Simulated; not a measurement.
# FeH2O2 (P-3m1): reference runs

Reference runs on FeH2O2: the cell as given and a disturbed copy, then over a range of volumes.

Program: an electronic-structure code. These are calculated values, not measurements. Logs are shortened: lines on timing, memory, paths and dates and some standing lists are left out, and cuts for length are marked.

### 1 Starting point

The structure is trigonal, space group P-3m1 (No. 164). The conventional cell has a = 3.243 Å, b = 3.243 Å, c = 4.486 Å, α = 90.00°, β = 90.00°, γ = 120.00°. Fe (site symmetry -3m) is surrounded by 6 O at 2.13 Å. O (site symmetry 3m) has 1 H at 0.97 Å as nearest neighbours. H (site symmetry 3m) has 1 O at 0.97 Å as nearest neighbours.

The cell comes from a database or a generator and needn't be the stable form of this composition.

### 2 Single point, PBE, collinear spin, ferromagnetic start

input.yaml

```yaml
crystal:
  lattice:
    - [3.2433433422, 0.0, 0.0]
    - [-1.6216716711, 2.8088177275, 0.0]
    - [0.0, 0.0, 4.4856041235]
  atoms:
    - { symbol: Fe, position: [0.0, 0.0, 0.0], spin: 3.0 }
    - { symbol: O, position: [0.6666666667, 0.3333333333, 0.22768344] }
    - { symbol: O, position: [0.3333333333, 0.6666666667, 0.77231656] }
    - { symbol: H, position: [0.6666666667, 0.3333333333, 0.44314315] }
    - { symbol: H, position: [0.3333333333, 0.6666666667, 0.55685685] }
hamiltonian:
  xc: pbe
  pseudopotentials: { kind: paw }
magnetization:
  spin_polarized: true
kpoints:
  mp_grid: { grid: [9, 9, 6] }
scf:
  occupations: { method: fermi_dirac, width: 0.05 }
output:
  forces: true
  stress: true
  eigenvalues: true
  write_density: true
  write_potential: true
  elf: true
  volumetric_format: npy
```

Potentials or basis: built-in PAW.

Command:

```console
$ dft run input.yaml --threads 2 --pin off --max-ram 5120MiB --backend cpu --events-out ev --progress --plain --runs-dir out
```

Output:

```text
Warning: RAYON_NUM_THREADS=2 ignored (pool sized by the plan → 2); use --threads N
Engine: dft, x86_64-unknown-linux-gnu
Pseudopotentials: kind: paw
Pseudopotential: Fe, paw, valence charge 16, recommended cutoff 420 eV (normal), Fe.paw
Pseudopotential: O, paw, valence charge 6, recommended cutoff 420 eV (normal), O.paw
Pseudopotential: H, paw, valence charge 1, recommended cutoff 420 eV (normal), H.paw
Functional definition: PBE
  parameter kappa = 0.804
  parameter beta = 0.06672455060314922
  exchange = pbe_x(kappa = kappa, mu = beta*pi^2/3)
  correlation = pbe_c(beta = beta)
Crystal: 5 atoms, lattice volume = 40.864 Å³
Basis set: ecut = 420 eV, 795 PW (Γ), exchange–correlation on 48×48×60 points (8 copies of the dense FFT grid, shifted against one another)
Bands: 22, of which v1, the nominal top of the filled ones, is band 15 counted from 1 (14 counted from 0)
Symmetry: 12 space group operations
Space group: P-3m1 (ITA 164), of the structure as read, at distance tolerance 3.4e-5 Å
Magnetic group: BNS 164.85 (UNI 1315), of the structure as read, at distance tolerance 3.4e-5 Å
k-points: 62 of 486
Non-local potential: Fe, projectors of the file, l = 0: 3, l = 1: 2, l = 2: 3, l = 3: 1
Non-local potential: O, projectors of the file, l = 0: 2, l = 1: 2, l = 2: 1
Non-local potential: H, projectors of the file, l = 0: 2, l = 1: 1
PAW form: soft (Blöchl's): semilocal exchange-correlation on the pseudo side does not see the compensation charge
PAW one-centre angular grid: Fe, 590 points (default); XC on 64 Gauss nodes
PAW one-centre angular grid: O, 110 points (default); XC on 64 Gauss nodes
PAW one-centre angular grid: H, 110 points (default); XC on 64 Gauss nodes
Initial density: superposition of atomic densities (chi_scale 0.1, normalization cell, long waves kept (reshape's long-wave potential 0.09 eV rms))
Starting moments: Σ|m| = 3 μB on 1 of 5 sites
Initial wavefunctions: pseudopotential atomic-orbital guess
Functional: x = pbe(κ = 0.804, μ = 0.2195149727645171), c = pbe(β = 0.06672455060314922)
SCF iter   1: F=—  HF=-5648.466580 eV  |F-HF|=—  |Δ(HF+E_count)|=         —  Δρ=1.38e-1 (↑1.38e-1 ↓6.55e-2)  dr2=1.53e1  dr2_m=7.48e-1  M=3.571 μB ∫|m|=3.571 μB  β_m=0.30  ethr=3.10e-3  ⟨swp⟩=5.2  Hψ=11107  notcnv=0
Mixer restart at iter 1: flushing history
preconditioner: auto → none  [metal: Δε(μ)=0.003 eV  Ē_g=13.703 eV  σ=0.050 eV  W_gap=0.02  n_scr=8 (ndim 8)  ℏωp=27.2 eV  f_vac=0.000  D(μ)=7.97/eV (n_scr^D=134)  sad-step TF]
SCF iter   2: F=—  HF=-5647.461131 eV  |F-HF|=—  |Δ(HF+E_count)|=    1.01e0  Δρ=8.74e-2 (↑8.74e-2 ↓3.43e-2)  dr2=3.92e0  dr2_m=1.01e0  M=4.000 μB ∫|m|=4.000 μB  β_m=0.42  ethr=3.10e-3  ⟨swp⟩=3.0  Hψ=6806  notcnv=0  defer=167
SCF iter   3: F=—  HF=-5646.603407 eV  |F-HF|=—  |Δ(HF+E_count)|=   8.58e-1  Δρ=3.07e-2 (↑3.07e-2 ↓2.84e-2)  dr2=5.56e-1  dr2_m=1.51e-1  M=4.000 μB ∫|m|=4.001 μB  β_m=0.47  ethr=3.10e-3  ⟨swp⟩=2.8  Hψ=5802  notcnv=0  defer=167
SCF iter   4: F=—  HF=-5646.519497 eV  |F-HF|=—  |Δ(HF+E_count)|=   8.39e-2  Δρ=1.62e-2 (↑9.45e-3 ↓1.62e-2)  dr2=1.10e-1  dr2_m=2.63e-2  M=4.000 μB ∫|m|=4.004 μB  β_m=0.48  ethr=1.85e-3  ⟨swp⟩=2.8  Hψ=5448  notcnv=0  defer=172
SCF iter   5: F=—  HF=-5646.591447 eV  |F-HF|=—  |Δ(HF+E_count)|=         —  Δρ=2.80e-2 (↑2.29e-3 ↓2.80e-2)  dr2=7.37e-2  dr2_m=7.59e-2  M=4.000 μB ∫|m|=4.012 μB  β_m=1.00  ethr=3.67e-4  ⟨swp⟩=2.5  Hψ=5301  notcnv=0  defer=169
[... 8 lines left out ...]
SCF iter  13: F=—  HF=-5646.585031 eV  |F-HF|=—  |Δ(HF+E_count)|=   5.95e-7  Δρ=2.65e-5 (↑6.29e-6 ↓2.65e-5)  dr2=5.39e-8  dr2_m=8.60e-8  M=4.000 μB ∫|m|=4.020 μB  β_m=0.90  ethr=3.80e-9  ⟨swp⟩=2.3  Hψ=4828  notcnv=0  defer=171
SCF iter  14: F=—  HF=-5646.585031 eV  |F-HF|=—  |Δ(HF+E_count)|=   1.63e-7  Δρ=1.56e-6 (↑1.44e-6 ↓1.56e-6)  dr2=5.64e-10  dr2_m=6.24e-10  M=4.000 μB ∫|m|=4.020 μB  β_m=0.89  ethr=1.80e-10  ⟨swp⟩=2.1  Hψ=4664  notcnv=0  defer=171
SCF iter  15: F=-5646.585031 eV  HF=-5646.585031 eV  |F-HF|=1.82e-11  |Δ(HF+E_count)|=  4.59e-10  Δρ=9.78e-7 (↑1.34e-7 ↓9.78e-7)  dr2=1.18e-10  dr2_m=7.87e-11  M=4.000 μB ∫|m|=4.020 μB  ethr=1.88e-12  ⟨swp⟩=10.3  Hψ=16583  notcnv=0
SCF 1 converged in 15 iterations: F = -5646.585031 eV  dr2 = 1.18e-10
SCF converged after 15 iterations
Magnetization: 4.0000 μB (17.0000 up, 13.0000 down)
Absolute magnetization: 4.0201 μB (∫|ρ↑−ρ↓|, with the PAW one-centre terms)
Spin contamination: 0.0115 ħ² per cell (⟨S²⟩ above its minimum at these occupations)
Per-site moments (μB) at R_I (Å): [(3.424704297643665, 0.8798417582414452), (0.061333328139885956, 0.3986676224949472), (0.06133332813988604, 0.39866762249494736), (0.0013901636596227358, 0.3986676224949472), (0.0013901636596227141, 0.39866762249494736)]
Free energy (F): -5646.585031 eV
Harris-Foulkes:  -5646.585031 eV  (|F-HF|=1.82e-11)
Internal energy: -5646.580880 eV  (E = F + TS)
E sigma→0 (E₀):  -5646.582955 eV
Entropy (-TS):   -0.004152 eV (-0.830 meV/atom)
Fermi energy:    8.892852 eV
--- Per-component energies (eV) ---
  E_band       = -410.525413
  E_kinetic    = 718.956145
  E_local      = -3914.380802  (includes V_loc(G=0)·N_el)
  E_nonlocal   = 332.445949
  E_hartree    = 1595.077773
  E_xc         = -278.828682
  E_vxc        = -357.123143  (∫ρ·V_xc dr)
  E_paw        = -1690.136574  (= ΣΔE_a)
  E_vpaw       = -380.582366  (= ΣTr[D̂ρ^β])
  E_aug_tail   = 0.003216  (compensation charges beyond the density's cutoff)
  E_ewald      = -2409.717904
  E_smearing   = -0.004152  (= −TS)
  E_closure    = 0.000000  (closes the sum)
  Σ components = -5646.585031   (vs F -5646.585031, Δ=0.00e0)
--- Forces (eV/Å), atoms counted from 1 ---
  atom   1  Fe     0.00000000     0.00000000     0.00000000
  atom   2  O     -0.00000000     0.00000000    -0.07401256
  atom   3  O      0.00000000    -0.00000000     0.07401256
  atom   4  H      0.00000000     0.00000000     0.29300273
  atom   5  H      0.00000000    -0.00000000    -0.29300273
  max |Σ_I F_I| component: 1.05e-30 eV/Å
--- Stress (GPa, compression-positive) ---
        2.477244       0.000000       0.000000
        0.000000       2.477244       0.000000
        0.000000       0.000000       6.760703
  P = ⅓ Tr σ = 3.9051 GPa (39.051 kbar)
--- Band table (eV; the first three rows and the last of 124) ---
  k-point 0 ↑: bands = ["-80.9324", "-47.3718", "-47.3718", "-46.1996", "-13.3076", "-11.9206", "-1.9024", "1.7873", "2.2770", "2.2770", "4.7945", "4.7945", "5.3121", "5.3121", "6.5105", "7.5793", "7.5793", "9.2733", "13.0663", "17.7734", "21.2394", "21.2394"]
  k-point 1 ↑: bands = ["-80.9324", "-47.3718", "-47.3718", "-46.1996", "-13.2285", "-12.0284", "-1.7139", "1.4842", "2.2986", "2.2986", "4.7398", "4.7398", "5.3069", "5.3069", "6.4950", "7.6261", "7.6261", "9.6825", "13.2187", "17.4095", "21.1228", "21.1902"]
  k-point 2 ↑: bands = ["-80.9324", "-47.3718", "-47.3718", "-46.1997", "-13.0071", "-12.3063", "-1.2187", "0.7880", "2.3435", "2.3435", "4.6320", "4.6320", "5.2959", "5.2959", "6.4650", "7.7162", "7.7162", "10.6628", "13.2847", "17.0578", "19.5456", "21.1293"]
  k-point 61 ↓: bands = ["-76.7375", "-43.0457", "-43.0457", "-42.5970", "-12.0903", "-12.0903", "-0.2177", "-0.2177", "2.9080", "3.5105", "3.5317", "3.5317", "8.7781", "9.2235", "9.2235", "10.8286", "10.8286", "15.3559", "15.3559", "15.5058", "17.7739", "19.0856"]
```

Run time: 4.8 s. Hardware: 2 threads of AMD EPYC 7B13 (Zen 3), shared host; peak memory 0.45 GiB.

Results:

- Free energy: -5646.5850 eV
- Pressure: 3.9 GPa
- Largest force: 0.293 eV/Å
- Band gap on the k mesh: 0.33 eV, indirect (least direct gap 0.38 eV)
- Net moment: 4.00 μB per cell
- Absolute moment: 4.02 μB per cell
- Site moments: Fe +3.42; O +0.06; H +0.00 μB

Forces on the atoms (eV/Å):
```
Fe   0.000  0.000  0.000
O    0.000  0.000 -0.074
O    0.000  0.000  0.074
H    0.000  0.000  0.293
H    0.000  0.000 -0.293
```

Caveat: odd divisions of the mesh miss points on the zone boundary, where band edges often lie, so the gap on the mesh can be too wide; the pressure holds a Pulay correction of +0.8 GPa for the finite cutoff; a cell with one magnetic atom can't hold antiferromagnetic order, which such compounds often take. A k mesh can miss the band edges.

### 3 Single point, PBE, collinear spin, ferromagnetic start (atoms moved at random, drawn with an rms of 0.05 Å)

input.yaml

```yaml
crystal:
  lattice:
    - [3.2433433422, 0.0, 0.0]
    - [-1.6216716711, 2.8088177275, 0.0]
    - [0.0, 0.0, 4.4856041235]
  atoms:
    - { symbol: Fe, position: [-0.010283, -0.012349, 0.001501], spin: 3.0 }
    - { symbol: O, position: [0.659526, 0.319836, 0.228599] }
    - { symbol: O, position: [0.354537, 0.686397, 0.771709] }
    - { symbol: H, position: [0.684413, 0.349128, 0.445903] }
    - { symbol: H, position: [0.327053, 0.661032, 0.556279] }
hamiltonian:
  xc: pbe
  pseudopotentials: { kind: paw }
magnetization:
  spin_polarized: true
kpoints:
  mp_grid: { grid: [9, 9, 6] }
scf:
  occupations: { method: fermi_dirac, width: 0.05 }
output:
  forces: true
  stress: true
  eigenvalues: true
  write_density: true
  write_potential: true
  elf: true
  volumetric_format: npy
```

Potentials or basis: built-in PAW.

Command:

```console
$ dft run input.yaml --threads 2 --pin off --max-ram 5120MiB --backend cpu --events-out ev --progress --plain --runs-dir out
```

Run time: 34 s. Hardware: 2 threads of AMD EPYC 7B13 (Zen 3), shared host; peak memory 0.72 GiB.

The run converged. Its results:

* Free energy: -5646.5571 eV
* Pressure: 3.1 GPa
* Largest force: 0.490 eV/Å
* Band gap on the k mesh: 0.29 eV, indirect (least direct gap 0.35 eV)
* Net moment: 4.00 μB per cell
* Absolute moment: 4.02 μB per cell
* Site moments: Fe +3.38; O +0.06; H +0.00 μB

Forces in eV/Å, atoms in the order of the input:
```
Fe   0.251  0.239 -0.008
O    0.026  0.162  0.462
O   -0.285 -0.358 -0.083
H   -0.091 -0.165 -0.249
H    0.098  0.122 -0.123
```

Stress tensor (GPa, compression positive):
```
3.32 0.44 0.31
0.44 1.69 0.33
0.31 0.33 4.20
```

Levels at points of the mesh, in eV from the valence-band top:
Spin up:
```csv
k point,band 13,band 14,band 15,band 16,band 17,band 18,band 19,band 20,band 21,band 22
"(0.00, 0.00, 0.00)",-3.45,-3.38,-2.27,-1.33,-1.09,0.46,4.29,8.92,12.19,12.76
"(0.00, 0.00, -0.50)",-3.48,-3.42,-2.33,-1.14,-0.92,2.63,4.15,8.73,9.42,12.33
```
Spin down:
| k point | band 9 | band 10 | band 11 | band 12 | band 13 | band 14 | band 15 | band 16 | band 17 | band 18 |
| --- | --- | --- | --- | --- | --- | --- | --- | --- | --- | --- |
| (0.00, 0.00, 0.00) | -5.37 | -5.33 | -3.78 | -3.59 | -0.17 | 0.34 | 0.41 | 0.98 | 1.85 | 2.08 |
| (0.00, 0.00, -0.50) | -5.25 | -5.15 | -3.98 | -3.86 | -0.17 | 0.29 | 0.37 | 2.00 | 2.24 | 2.79 |

Caveat: odd divisions of the mesh miss points on the zone boundary, where band edges often lie, so the gap on the mesh can be too wide; the pressure holds a Pulay correction of +0.8 GPa for the finite cutoff; a cell with one magnetic atom can't hold antiferromagnetic order, which such compounds often take.

[end of part 1 of 2]
